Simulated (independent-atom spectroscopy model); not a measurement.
## Neutron scattering length density of Ge₂Pt

Material: Ge₂Pt, density 10.829 g/cm³ (from a cell in the Crystallography Open Database). Computed from tabulated neutron scattering lengths and cross sections; absorption goes as the wavelength, and magnetic scattering is left out.

Wavelength 2.5 Å.

```
Scattering length density                                : 4.98 × 10⁻⁶ Å⁻²
Critical q                                               : 0.0158 Å⁻¹
Absorption coefficient                                   : 0.392 cm⁻¹
Incoherent coefficient                                   : 0.00939 cm⁻¹
N × coherent cross section (no crystal structure)        : 0.545 cm⁻¹
1/e length, absorption and incoherent                    : 24.9 mm
X-ray scattering length density at Cu Kα (rₑNΣf₁, Henke) : 73.2 × 10⁻⁶ Å⁻²
```
